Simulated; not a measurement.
The system is Rb2ThF6.

```
Th Rb F
1.0
     6.85000    0.00000    0.00000
    -3.42500    5.93227    0.00000
     0.00000    0.00000    3.83000
Th Rb F
1 2 6
Direct
  0.00000 0.00000 0.00000
  0.66667 0.33333 0.50000
  0.33333 0.66667 0.50000
  0.00000 0.64000 0.00000
  0.36000 0.36000 0.00000
  0.64000 0.00000 0.00000
  0.00000 0.22000 0.50000
  0.78000 0.78000 0.50000
  0.22000 0.00000 0.50000
```

| Item | Value |
| --- | --- |
| Program | unnamed code |
| Task | single point |
| Functional | PBE |
| Potentials or basis | built-in PAW |
| Cutoff | 420 eV (not typed: the program's choice for these potentials) |
| k mesh | 5 × 5 × 7 |
| Occupations | fermi-dirac, width 0.05 eV |
| Spin | no spin polarisation |

On this cell: pressure -1.4 GPa; largest force 1.204 eV/Å; band gap on the k mesh 5.62 eV, indirect (least direct gap 5.70 eV).

The same run follows on a disturbed copy (atoms moved at random, drawn with an rms of 0.05 Å):

```
Th Rb F
1.0
     6.85000    0.00000    0.00000
    -3.42500    5.93227    0.00000
     0.00000    0.00000    3.83000
Th Rb F
1 2 6
Direct
  0.99802 0.99679 0.99759
  0.65694 0.33395 0.49875
  0.33461 0.66297 0.49985
  0.98458 0.62776 0.01073
  0.36021 0.35905 0.00088
  0.64426 0.00344 0.01232
  0.99992 0.21809 0.50005
  0.77685 0.78048 0.49741
  0.22293 0.00288 0.49697
```

Question: What changes?

Answer: The energy moves by +5.9 meV/atom; pressure -1.4 GPa; largest force 1.341 eV/Å; band gap on the k mesh 5.58 eV, indirect (least direct gap 5.66 eV).

Forces in eV/Å, atoms in the order of the input:
```
Th  -0.148  0.153  0.092
Rb   0.270 -0.030  0.044
Rb  -0.160  0.026  0.024
F   -0.478  1.245 -0.141
F   -0.658 -1.011 -0.026
F    1.168 -0.105 -0.156
F    0.139 -0.270  0.028
F    0.259  0.266  0.088
F   -0.393 -0.273  0.047
```

Stress tensor (GPa, compression positive):
```
-1.90  0.23  0.08
 0.23 -1.97  0.07
 0.08  0.07 -0.36
```

Caveats: odd divisions of the mesh miss points on the zone boundary, where band edges often lie, so the gap on the mesh can be too wide; spin-orbit coupling is left out, which moves the levels of the heavy elements; forces of over 1 eV/Å show positions far from the minimum, so gaps and moduli don't describe the material at rest (some runs).

A k mesh can miss the band edges.

Of two timed runs behind this (PBE single point; inputs of 9 atoms), the shorter needed 2.5 s of wall time and the longer 12 s, on 4 threads of AMD EPYC 7B13 (Zen 3). Launch command: `dft run input.yaml --threads 4 --pin off --max-ram 10240MiB --backend cpu --events-out ev --progress --plain --runs-dir out`. The hosts were shared, so the times are rough. The program was a development build.
